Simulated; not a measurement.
# LaCuSb2: further runs on the relaxed cell

One table from this session's results is given with a row withheld; the runs are named, their logs left out.

Program: an electronic-structure code. Level of theory: DFT PBE, scalar-relativistic, plane waves, PAW. These are calculated values, not measurements.

### Starting point

It takes space group P4/nmm (No. 129, tetragonal). The conventional cell has a = 4.400 Å, b = 4.400 Å, c = 10.420 Å, α = 90.00°, β = 90.00°, γ = 90.00°. La (site symmetry 4mm) has 8 Sb at 3.28 to 3.43 Å and 4 Cu at 3.39 Å as nearest neighbours. Cu (site symmetry -4m2) is surrounded by 4 Sb at 2.68 Å. Sb (site symmetry -4m2) has 4 Sb at 3.11 Å and 4 La at 3.43 Å as nearest neighbours. Sb (site symmetry 4mm) has 4 Cu at 2.68 Å as nearest neighbours.

Structure file:

```
CELL_PARAMETERS angstrom
4.40036 0.00000 0.00000
0.00000 4.40036 0.00000
0.00000 0.00000 10.42016
ATOMIC_POSITIONS crystal
La 0.00000 0.50000 0.74801
La 0.50000 0.00000 0.25199
Cu 0.50000 0.50000 0.50000
Cu 0.00000 0.00000 0.50000
Sb 0.50000 0.50000 0.00000
Sb 0.00000 0.00000 0.00000
Sb 0.00000 0.50000 0.35245
Sb 0.50000 0.00000 0.64755
```

It goes back to an entry of the Materials Project, which need not be the stable form.

This cell was relaxed beforehand with the same method: volume 25.22 Å³/atom, gap on the mesh none (metal).

The first run:

The input, input.yaml:

```yaml
crystal:
  lattice:
    - [4.3559050402, 0.0, 0.0]
    - [0.0, 4.3559050402, 0.0]
    - [0.0, 0.0, 10.3148937382]
  atoms:
    - { symbol: La, position: [0.0, 0.5, 0.7480118227] }
    - { symbol: La, position: [0.5, 0.0, 0.2519881773] }
    - { symbol: Cu, position: [0.5, 0.5, 0.5] }
    - { symbol: Cu, position: [0.0, 0.0, 0.5] }
    - { symbol: Sb, position: [0.5, 0.5, 0.0] }
    - { symbol: Sb, position: [0.0, 0.0, 0.0] }
    - { symbol: Sb, position: [0.0, 0.5, 0.3524497912] }
    - { symbol: Sb, position: [0.5, 0.0, 0.6475502088] }
basis:
  ecutwfc: 420
kpoints:
  mp_grid: { grid: [8, 8, 4] }
hamiltonian:
  xc: pbe
scf:
  occupations: { method: gaussian, width: 0.1 }
output:
  forces: true
  stress: true
  eigenvalues: true
relax:
  adjacent_minimum: "off"
  f_tol: 0.01
  max_steps: 30
  cell: { stress_tol: 0.1, fix: [volume] }
```

The run is started by

```bash
dft run input.yaml --threads 4 --pin off --max-ram 10240MiB --backend cpu --events-out ev --progress --plain --runs-dir out
```

Among the steps run: Point at V/V0 = 0.97; The cell scaled to 1.03 of its volume; Point at V/V0 = 0.94; The cell scaled to 1.06 of its volume; The cell scaled to 0.91 of its volume; The cell scaled to 1.10 of its volume; The cell scaled to 0.88 of its volume.

One table of the session follows, with a row left open; its other results are not shown here.

It belongs to the step «Equation of state». 

| volume (Å³/atom) | energy above the lowest point (meV/atom) | pressure (GPa) |
| --- | --- | --- |
| 22.194 | 91.8 | 10.84 |
| 22.951 | ? | ? |
| 23.708 | 20.4 | 4.57 |
| 24.464 | 4.8 | 2.10 |
| 25.221 | 0.0 | -0.01 |
| 25.977 | 4.3 | -1.79 |
| 26.734 | 16.5 | -3.31 |
| 27.743 | 42.8 | -4.99 |

**Question.** Estimate the row for volume (Å³/atom) = 22.951.

Worked estimate for «energy above the lowest point (meV/atom)». A straight line through the neighbours (22.194, 91.8) and (23.708, 20.4) gives 91.8 + (20.4 − 91.8) × (22.951 − 22.194) / (23.708 − 22.194) = 56.1; a parabola fitted to 3 rows on both sides gives 49.4.

**Answer.** energy above the lowest point (meV/atom): 48.7; pressure (GPa): 7.46. In «energy above the lowest point (meV/atom)» the line misses by +7.4 and the parabola by +0.7.

Wall times with 8 atoms in the input, where recorded: PBE fixed-volume relaxation (7 runs), 27 to 42 s each; PBE cell relaxation, 36 s. They ran on 4 threads of Intel Xeon 6975P-C (Granite Rapids). This isn't a like-for-like benchmark. The hosts were shared with other jobs. The program was a development build.
